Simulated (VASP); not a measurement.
Wanted: the native input for a VASP 6.6.1 run.

```yaml
Task: single point
Functional: r2SCAN
Potentials_or_basis: VASP PAW PBE potentials, release 64 (Hf_pv, Pt)
Cutoff: 520 eV
k_mesh: 6 × 6 × 6
Occupations: fermi-dirac, width 0.1 eV
Spin: no spin polarisation
Dipole_correction: no
Further_INCAR_settings: ALGO = Normal; EDIFF = 1e-06; NBANDS = 28
```

Crystal: HfPt3.

```
CELL_PARAMETERS angstrom
3.97972 0.00000 0.00000
0.00000 3.97972 0.00000
0.00000 0.00000 3.97972
ATOMIC_POSITIONS crystal
Hf 0.00000 0.00000 0.00000
Pt 0.50000 0.50000 0.00000
Pt 0.50000 0.00000 0.50000
Pt 0.00000 0.50000 0.50000
```

The cell comes from a database or a generator and needn't be the stable form of this composition.

The input as run:

POSCAR

```
HfPt3
1.0
    3.9797172431      0.0000000000      0.0000000000
    0.0000000000      3.9797172431      0.0000000000
    0.0000000000      0.0000000000      3.9797172431
Hf Pt
1 3
Direct
    0.0000000000      0.0000000000      0.0000000000
    0.5000000000      0.5000000000      0.0000000000
    0.5000000000      0.0000000000      0.5000000000
    0.0000000000      0.5000000000      0.5000000000
```

INCAR.step1

```
PREC = Accurate
ENCUT = 520
ISMEAR = -1
SIGMA = 0.1
LREAL = False
LASPH = True
NELM = 100
NBANDS = 28
GGA = PE
ALGO = Normal
EDIFF = 1E-4
LWAVE = True
LCHARG = False
```

INCAR.step2

```
PREC = Accurate
ENCUT = 520
EDIFF = 1E-6
ISMEAR = -1
SIGMA = 0.1
LREAL = False
LASPH = True
NELM = 100
ALGO = Normal
ISIF = 2
LWAVE = False
LCHARG = False
METAGGA = R2SCAN
LMIXTAU = True
NBANDS = 28
ISTART = 1
```

KPOINTS

```
regular mesh
0
Gamma
  6 6 6
```

Potentials or basis: VASP PAW PBE potentials, release 64 (Hf_pv, Pt).

Launch:

```bash
$ cat potpaw_PBE.64/Hf_pv/POTCAR potpaw_PBE.64/Pt/POTCAR > POTCAR
$ cp INCAR.step1 INCAR
$ mpirun -np 1 vasp_std > vasp.out
$ cp INCAR.step2 INCAR
$ mpirun -np 1 vasp_std > vasp.out
```

It gave:

The pressure is 4.7 GPa and the band gap on the k mesh is none (metal or under the smearing width).

Caveat: the PAW data sets were made with another functional, which shifts forces and pressure a little.

Run time: 2.5 min on 1 thread of Intel(R) Xeon(R) Platinum 8259CL CPU @ 2.50GHz (Skylake/Cascade Lake) (shared host), peak memory 0.19 GiB.
